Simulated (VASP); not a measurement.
# MnNi3 in VASP: convergence with SIGMA

Crystal: MnNi3.

```
Ni Mn
1.0
     3.59300    0.00000    0.00000
     0.00000    3.59300    0.00000
     0.00000    0.00000    3.59300
Ni Mn
3 1
Direct
  0.50000 0.50000 0.00000
  0.50000 0.00000 0.50000
  0.00000 0.50000 0.50000
  0.00000 0.00000 0.00000
```

```yaml
Program: VASP 6.6.1
Task: single point
Functional: PBE
Potentials_or_basis: VASP PAW PBE potentials, release 64 (Ni, Mn_pv)
Cutoff: 520 eV
k_mesh: 7 × 7 × 7
Occupations: methfessel-paxton, width 0.3 eV
Spin: collinear spin, ferromagnetic start
Starting_moments: "[1.0, 1.0, 1.0, 4.0] μB"
```

These are the settings of the first run; the series varies SIGMA, with any setting tied to it.

Hardware: 1 thread of AMD EPYC 9R45 96-Core Processor (Zen 5), with other jobs on the host.

```
  SIGMA  energy less the tightest run, at zero smearing (meV/atom)  pressure (GPa)  largest site moment (μB)  SCF cycles  CPU time (s)  peak memory (GiB)
 0.3 eV                                                       1.17           -3.99                      3.28          17            45               0.17
 0.2 eV                                                       0.57           -3.82                      3.30          17            45               0.17
0.15 eV                                                       0.46           -3.77                      3.30          17            44               0.17
 0.1 eV                                                       0.24           -3.67                      3.30          17            43               0.17
0.05 eV                                                      -0.03           -3.51                      3.31          17            43               0.17
0.02 eV                                                      -0.01           -3.55                      3.31          17            43               0.17
0.01 eV                                                       0.00           -3.55                      3.31          17            43               0.17
```

Against the tightest run, the energy stays within 1 meV/atom from 0.2 eV on; the pressure stays within 0.1 GPa from 0.05 eV on; the largest site moment stays within 0.02 μB from 0.2 eV on. Narrower smearing needs a denser k mesh, so at a fixed mesh the narrowest width isn't the most accurate. The tightest run that finished is the yardstick and may itself not be fully converged.
